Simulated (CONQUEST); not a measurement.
Crystal: TiPbO3.

```
Pb Ti O
1.0
     3.87955    0.00000    0.00000
     0.00000    3.87955    0.00000
     0.00000    0.00000    4.28589
Pb Ti O
1 1 3
Direct
  0.99649 0.00153 0.88214
  0.50754 0.49936 0.43363
  0.49641 0.51828 0.99299
  0.00623 0.50552 0.50781
  0.50552 0.99524 0.50540
```

The cell is a database's computed one.

The cell isn't the ideal one: atoms moved at random, drawn with an rms of 0.05 Å.

Program: CONQUEST 1.3. Alike in all runs: task single point; level PBE; no spin polarisation; cell atoms moved at random, drawn with an rms of 0.05 Å; k mesh 7 × 7 × 6; smearing fermi-dirac 0.05 eV.

Problem. Order these runs on this cell by their pressure, lowest first.
A. potentials or basis PseudoDojo NC PBE, DZP, multi-site functions of range 5 bohr, grid cutoff 150 Ha
B. potentials or basis PseudoDojo NC PBE, DZP, multi-site functions of range 3 bohr, grid cutoff 150 Ha
C. potentials or basis PseudoDojo NC PBE, DZP, multi-site functions of range 6.5 bohr, grid cutoff 150 Ha

Solution. B (-10.7 GPa), A (-0.5 GPa), C (2.5 GPa).

Caveats: multi-site functions contract the basis, which raises the energy a little and makes forces and stress less exact; the basis of atomic orbitals isn't converged, which shifts pressures, moduli and gaps.

Run times: 3 timed runs behind this (PBE single point) needed 2 to 3.2 min of wall time each, on one thread of Intel Xeon Platinum 8488C (Sapphire Rapids). Launch command: `OMP_NUM_THREADS=1 Conquest`. The hosts were shared with other jobs, which can slow a run.
